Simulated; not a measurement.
A plane-wave DFT run (scalar-relativistic PAW potentials unless the input names others): input and command.

```yaml
crystal:
  lattice:
    - [0.0, 2.5962666572, 2.5195297116]
    - [2.5962666572, 0.0, 2.5195297116]
    - [2.5962666572, 2.5962666572, 0.0]
  atoms:
    - { symbol: Zr, position: [0.0, 0.0, 0.0] }
    - { symbol: O, position: [0.25, 0.25, 0.25] }
    - { symbol: O, position: [0.75, 0.75, 0.75] }
basis:
  ecutwfc: 420
kpoints:
  mp_grid: { grid: [8, 8, 8] }
hamiltonian:
  xc: pbe
scf:
  occupations: { method: gaussian, width: 0.05 }
  mixing_beta: 60
  max_iter: 80
output:
  forces: true
  eigenvalues: true
  stress: true
```

```bash
dft run input.yaml --threads 2 --pin off --max-ram 5120MiB --backend cpu --events-out ev --progress --plain --runs-dir out
```

Problem. What will the program do with this input?

Solution. The program refuses it, because of a keyword of another program (scf.mixing_beta: not typed → 60). Without that key it is accepted.

Abridged log:
```
Error: YAML parse error: error: line 18 column 3: unknown field `mixing_beta`, expected one of max_iter, algorithm, n_extra_bands, self_checks, convergence, lower_state_search, omitted_lower_state_checks, lower_solution_reach, mixing, occupations, eigensolver, initial_density, exx
  --> <input>:18:3
   |
16 | scf:
17 |   occupations: { method: gaussian, width: 0.05 }
18 |   mixing_beta: 60
   |   ^ unknown field `mixing_beta`, expected one of max_iter, algorithm, n_extra_bands, self_checks, convergence, lower_state_search, omitted_lower_state_checks, lower_solution_reach, mixing, occupations, eigensolver, initial_density, exx
19 |   max_iter: 80
20 | output:
   |
```